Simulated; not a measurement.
# Property card for BaCoSO

Level of theory: DFT r2SCAN, scalar-relativistic, plane waves, PAW.

Plane waves to 500 eV, a k mesh through Γ of 10×10×6 on the computed 8-atom cell and Gaussian smearing (0.02 eV); collinear spin from starting moments 0 0 -2.57 -2.57 -0.11 -0.11 -0.23 -0.23 μB.

The structure is relaxed at this level of theory with its symmetry kept. Whether it is the stable form of this composition wasn't checked.

```
Ba Co S O
1.0
     1.98249   -6.38620    0.00000
     1.98249    6.38620    0.00000
     0.00000    0.00000    6.10287
Ba Co S O
2 2 2 2
Direct
  0.61414 0.38586 0.25000
  0.38586 0.61414 0.75000
  0.90620 0.09380 0.25000
  0.09380 0.90620 0.75000
  0.31075 0.68925 0.25000
  0.68925 0.31075 0.75000
  0.00000 0.00000 0.50000
  0.00000 0.00000 0.00000
```

* Space group: Cmcm (No. 63)
* Volume per atom: 19.32 Å³
* Formation energy from the elements' standard states (uncorrected): -1.792 eV/atom
* Generalised Kohn–Sham band gap: 0.27 eV, indirect from (0.307, 0.310, 0.000) to S (the valley at (0.255, 0.255, 0.000) lies within 0.03 eV, so the order isn't resolved)
* Löwdin character of the top 1 eV of the valence band: Co 3d 63 %, S 3p 17 %, O 2p 16 %
* Löwdin character of the lowest 1 eV of the conduction band: Co 3d 79 %, unprojected 10 %
* Electron masses at the edge by Cartesian direction of the standard setting (m_e; degenerate bands sorted by energy; no spin-orbit coupling): x: 1.3; y: over 30; z: 0.64
* Hole masses at the edge by Cartesian direction of the standard setting (m_e; degenerate bands sorted by energy; no spin-orbit coupling): x: 0.58; y: 5.7; z: 0.67
* Bader charges (e): Ba (2 in the cell) 1.51, Co (2 in the cell) 1.05, S (2 in the cell) -1.22, O (2 in the cell) -1.34
* Total moment: -6.00 μB per cell
* Site moments (μB; atoms counted from 1 over the whole cell): Co (atom 3) -2.34, Co (atom 4) -2.34, S (atom 5) -0.10, S (atom 6) -0.10, O (atom 7) -0.21, O (atom 8) -0.21

The state reached may not be the lowest one. Spin-orbit coupling is left out, which matters for the bands of heavy elements. The run saw a state lower than the one given here.

Only this magnetic start was tried.

Cost: 3 runs of about 22 core-minutes in all, on Oxide Virtual Turin-like Processor (Zen 5) (shared hosts).